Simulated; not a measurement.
TiPbO₃: input and output

Input file of the program:

```yaml
crystal:
  lattice:
    - [3.89938276, 0.0, 0.0]
    - [0.0, 7.79876553, 0.0]
    - [0.0, 0.0, 4.15002171]
  atoms:
    - { symbol: Pb, position: [0.0, 0.0, 0.0] }
    - { symbol: Pb, position: [0.0, 0.5, 0.0] }
    - { symbol: Ti, position: [0.5, 0.25, 0.539] }
    - { symbol: Ti, position: [0.5, 0.75, 0.539] }
    - { symbol: O, position: [0.5, 0.25, 0.114] }
    - { symbol: O, position: [0.5, 0.75, 0.114] }
    - { symbol: O, position: [0.5, 0.0, 0.617] }
    - { symbol: O, position: [0.5, 0.5, 0.617] }
    - { symbol: O, position: [0.0, 0.25, 0.617] }
    - { symbol: O, position: [0.0, 0.75, 0.617] }
kpoints:
  mp_grid: { grid: [5, 3, 4], shift: [0, 0, 0] }
  band_path:
    path:
      - [0.0, 0.0, 0.0]
      - [0.0, 1.0, 0.0]
      - [0.5, 1.0, 0.0]
      - [0.0, 0.0, 0.0]
      - [0.0, 0.0, 0.5]
      - [0.0, 1.0, 0.5]
      - [0.5, 1.0, 0.5]
      - [0.0, 0.0, 0.5]
      - [0.0, 1.0, 0.0]
      - [0.0, 1.0, 0.5]
      - [0.5, 1.0, 0.0]
    npoints: 6
magnetization:
  spin_polarized: true
scf:
  occupations: { method: fermi_dirac }
  lower_state_search: "off"
  max_iter: 200
hamiltonian:
  pseudopotentials: { kind: paw }
  xc: r2scan
basis:
  ecutwfc: 500
  fft_grid_basis: typed
output:
  forces: true
  stress: true
  eigenvalues: true
  bader: true
  populations: true
  elf: true
  write_potential: true
  volumetric_format: npy
  dos:
    e_range: [-12, 8]
    de: 0.05
    projected: { site_lists: { O: [O], Pb: [Pb], Ti: [Ti] } }
checkpoint:
  read: saved_state
```

The run starts from an earlier solution of this cell. The state carries no moments; the state need not be the lowest.

Parts of the output:

```
Magnetization: 0.0000 μB (44.0000 up, 44.0000 down)
Absolute magnetization: 0.0000 μB (∫|ρ↑−ρ↓|)
Spin contamination: 0.0000 ħ² per cell (⟨S²⟩ above its minimum at these occupations)
Per-site moments (μB) at R_I (Å): [(0.0, 1.0376), (0.0, 1.0376), (0.0, 0.7276), (0.0, 0.7276), (0.0, 0.7276), (0.0, 0.7276), (0.0, 0.8153), (0.0, 0.8153), (0.0, 0.8153), (0.0, 0.8153)]
Free energy (F): -32271.7724 eV
Harris-Foulkes:  -32271.7724 eV  (|F-HF|=2.41e-8)
Internal energy: -32271.7724 eV  (E = F + TS)
E sigma→0 (E₀):  -32271.7724 eV
Entropy (-TS):    0.0000 eV (-0.001 meV/atom)
Fermi energy:    11.1308 eV
--- Per-component energies (eV) ---
  E_band       = -424.2989
  E_kinetic    = 2178.9061
  E_local      = -5376.2848  (includes V_loc(G=0)·N_el)
  E_nonlocal   = 990.7643
  E_hartree    = 2074.0621
  E_xc         = -1050.6502
  E_vxc        = -1199.4849  (∫ρ·V_xc dr)
  E_paw        = -23927.6033  (= ΣΔE_a)
  E_vpaw       = -1246.3487  (= ΣTr[D̂ρ^β])
  E_aug_tail   = 0.0062  (compensation charges beyond the density's cutoff)
  E_vtau       = 80.0238  (kinetic-family band-sum trace: ∫τ·v_τ [+ j·A + Jᵃ·Aᵃ] dr)
  E_ewald      = -7162.2054
  E_core_change = 1.2324  (= ΣΔE_core)
  E_smearing   =  0.0000  (= −TS)
--- Stress (GPa, compression-positive) ---
        0.5119       0.0000       0.0000
        0.0000       0.5164       0.0000
        0.0000       0.0000       1.9731
  P = ⅓ Tr σ = 1.0005 GPa (10.005 kbar)
```

Absolute energies hang on the potentials; compare differences alone.

Origin: a database entry at a rescaled volume. Caveats: the input typed no starting moments.

Time and hardware: the run behind this (10 atoms in its input) needed 96 s on 2 threads (processor not recorded). The program was a development build.
